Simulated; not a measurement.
## Rigid cleavage in TaRu

Computed with DFT PBEsol, scalar-relativistic, plane waves, PAW. Cutoff 420 eV, Γ-centred 19×19×6 k-points, Gaussian smearing of 0.15 eV. Spin–orbit coupling is left out, which can shift energies with elements as heavy as these. No spin polarisation. Energies are free energies at this smearing, counted from the undisturbed cell; pressure is positive in compression.

Zero of the scan (relaxed at this level; with this scan's settings it stands at 0.1 GPa; it needn't be the usual structure):

```xyz
6
Lattice="-3.0235 0.0000 0.0000 0.0000 -3.0235 0.0000 0.0000 0.0000 10.1617" Properties=species:S:1:pos:R:3 pbc="T T T"
Ta   -1.5117   -1.5117    0.8466
Ta   -1.5117   -1.5117    4.2339
Ta   -1.5117   -1.5117    7.6211
Ru    0.0000    0.0000    9.3147
Ru    0.0000    0.0000    2.5403
Ru    0.0000    0.0000    5.9275
```

The cut lies on the cell's a–b face, a (0 0 1) plane (indices in the standard cell, whose axes needn't be the Cartesian ones shown) of area 9.14 Å², between layers 1.69 Å apart. Vector c is lengthened by d along the normal with the atoms' Cartesian places fixed: one unrelaxed cut a cell. The cell is metallic on the mesh throughout.

(d (Å), energy (J/m²)): (0.00, 0.00), (0.50, 0.99), (1.00, 2.85), (2.00, 5.65), (3.00, 6.75)

Cost: 5 runs of about 9.4 core-minutes in all, on Arm Neoverse V1 (shared hosts).